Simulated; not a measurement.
**AlCu$_{3}$ (Pm-3m), symmetry broken, then relaxed**

Method: DFT PBEsol, scalar-relativistic, plane waves, PAW. The runs took a 420 eV cutoff, a Γ-centred 10×8×8 mesh and Gaussian smearing (0.15 eV). No spin polarisation. Energies are free energies at this smearing, counted from the undisturbed cell; pressure is positive in compression.

The undisturbed cell (relaxed at this level; it needn't be the usual structure):

```
CELL_PARAMETERS angstrom
-3.63187 0.00000 0.00000
0.00000 3.63187 3.63187
0.00000 3.63187 -3.63187
ATOMIC_POSITIONS crystal
Al 0.00000 0.00000 0.00000
Al 0.00000 0.50000 0.50000
Cu 0.50000 0.75000 0.75000
Cu 0.50000 0.25000 0.25000
Cu 0.50000 0.25000 0.75000
Cu 0.50000 0.75000 0.25000
Cu 0.00000 0.50000 0.00000
Cu 0.00000 0.00000 0.50000
```

The atoms are displaced (Å, in the unstrained cell):

```tsv
atom	ux	uy	uz
Al1	-0.366	0.107	0.039
Al2	0.366	-0.107	-0.039
Cu3	-0.030	0.097	-0.121
Cu4	0.030	-0.097	0.121
Cu5	-0.280	0.134	-0.122
Cu6	0.280	-0.134	0.122
Cu7	0.319	0.242	0.322
Cu8	-0.319	-0.242	-0.322
```

Cell and atoms are then relaxed.

Question: Does the relaxation return to the undisturbed structure?

Answer: Yes (up to a choice of domain or origin): same space group and volume, and an energy -0.2 meV/atom from it. The disturbance itself cost 507.0 meV/atom. The final space group reads Pm-3m (tolerance 0.05 Å) and the volume changes by 0.03 %.

Final structure:

```xyz
8
Lattice="-3.6563 -0.0001 0.0001 0.0000 3.6216 3.6188 0.0002 3.6215 -3.6188" Properties=species:S:1:pos:R:3 pbc="T T T"
Al    0.0000    0.0001    0.0000
Al   -3.6562    3.6214    0.0002
Cu   -1.8281    5.4323   -0.0001
Cu   -1.8281    1.8107    0.0002
Cu   -1.8280    3.6213   -1.8093
Cu   -1.8281    3.6216    1.8095
Cu   -3.6561    5.4321   -1.8091
Cu    0.0000    5.4323    1.8094
```

The relaxation, step by step (energy from the first step; small jumps at an unchanged geometry come where the plane waves are selected anew for the new cell):

| step | ΔE (meV/atom) | largest force component (eV/Å) | pressure (GPa) |
| --- | --- | --- | --- |
| 1 | 0.0 | 4.204 | 22.38 |
| 2 | -284.7 | 2.569 | 10.15 |
| 3 | -462.2 | 1.117 | 6.02 |
| 4 | -507.1 | 0.024 | 0.02 |
| 5 | -507.1 | 0.001 | 0.00 |
| 6 | -507.1 | 0.001 | -0.01 |

Cost: 3 runs of about 15 core-minutes in all, on Intel Xeon 6975P-C (Granite Rapids) (shared hosts).